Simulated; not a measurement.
Input and command of a calculation (plane waves; scalar-relativistic PAW potentials unless the input names others):

```yaml
crystal:
  lattice:
    - [3.0591174452, -3.0598522952, 0.0]
    - [3.0591174452, 3.0598522952, 0.0]
    - [0.0, 0.0, 6.1351537027]
  atoms:
    - { symbol: Cd, position: [0.2501023541, 0.7498976459, 0.75] }
    - { symbol: Cd, position: [0.7498976459, 0.2501023541, 0.25] }
    - { symbol: Te, position: [0.7500660234, 0.2499339766, 0.75] }
    - { symbol: Te, position: [0.2499339766, 0.7500660234, 0.25] }
basis:
  ecutwfc: 420
kpoints:
  mp_grid: { grid: [10, 10, 8] }
hamiltonian:
  xc: pbe96
scf:
  occupations: { method: gaussian, width: 0.1 }
  max_iter: 80
output:
  forces: true
  eigenvalues: true
  stress: true
```

```bash
dft run input.yaml --threads 4 --pin off --max-ram 9216MiB --backend cpu --events-out ev --progress --plain --runs-dir out
```

Q: Will this input run?

A: The program refuses it, because of an unknown functional (hamiltonian.xc: "pbe" → "pbe96"). With the sound run's settings it is accepted.

Abridged log:
```
Error: YAML parse error: error: line 16 column 7: hamiltonian.xc: unknown variant `pbe96`, expected one of `lda`, `lda-pw`, `pw92`, `pbe`, `pbesol`, `rpbe`, `revpbe`, `blyp`, `pbe0`, `revpbe0`, `b3lyp`, `b3lyp5`, `hse06`, `wpbeh`, `hiss`, `lc_wpbe`, `cam_b3lyp`, `hf`, `r2scan`, `r2scanh`, `r2scan0`, `r2scan50`
  --> <input>:16:7
   |
14 |   mp_grid: { grid: [10, 10, 8] }
15 | hamiltonian:
16 |   xc: pbe96
   |       ^ hamiltonian.xc: unknown variant `pbe96`, expected one of `lda`, `lda-pw`, `pw92`, `pbe`, `pbesol`, `rpbe`, `revpbe`, `blyp`, `pbe0`, `revpbe0`, `b3lyp`, `b3lyp5`, `hse06`, `wpbeh`, `hiss`, `lc_wpbe`, `cam_b3lyp`, `hf`, `r2scan`, `r2scanh`, `r2scan0`, `r2scan50`
17 | scf:
18 |   occupations: { method: gaussian, width: 0.1 }
   |
```